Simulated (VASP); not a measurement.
BaO2:

```xyz
3
Lattice="-1.9008 1.9008 3.3893 1.9008 -1.9008 3.3893 1.9008 1.9008 -3.3893" Properties=species:S:1:pos:R:3 pbc="T T T"
Ba    0.0000    0.0000    0.0000
O     0.0000    0.0000    4.1302
O     0.0000    0.0000    2.6484
```

```yaml
Program: VASP 6.6.1
Task: relaxation of cell and atoms
Functional: PBE
Potentials_or_basis: VASP PAW PBE potentials, release 64 (Ba_sv, O)
Cutoff: 600 eV
k_mesh: 10 × 10 × 10
Occupations: fermi-dirac, width 0.05 eV
Spin: no spin polarisation
```

At the start: pressure 5.0 GPa; volume 16.33 Å³/atom.

Task: How do energy, volume and symmetry change on relaxing?

Result: Over 10 steps the energy falls by 15.0 meV/atom and the volume is 17.37 Å³/atom (+6.4 %); space group I4/mmm (No. 139, to 0.05 Å).

The path:
```tsv
step	energy change (eV)	largest force (eV/Å)	pressure (GPa)	volume (Å³)
1	0.0000	0.2718	5.01	48.98
2	-0.0161	1.0165	-1.98	52.69
3	-0.0341	0.5241	0.71	51.06
4	-0.0418	0.2240	-0.29	52.46
5	-0.0439	0.0225	-0.01	52.02
6	-0.0445	0.0223	-0.03	52.06
7	-0.0449	0.0219	-0.09	52.14
8	-0.0449	0.0214	-0.09	52.13
9	-0.0449	0.0559	0.11	52.05
10	-0.0449	0.0040	-0.02	52.10
```

Final structure:
```
Ba O
1.0
    -1.93229    1.93229    3.48848
     1.93229   -1.93229    3.48848
     1.93229    1.93229   -3.48848
Ba O
1 2
Direct
  0.00000 0.00000 0.00000
  0.60770 0.60770 0.00000
  0.39230 0.39230 0.00000
```

The PBE cell relaxation behind this (3 atoms in its input) took 14 min of wall time on one MPI rank of Intel Xeon Platinum 8259CL (Skylake/Cascade Lake). Launch command: `mpirun -np 1 vasp_std > vasp.out`. The host was shared with other jobs.
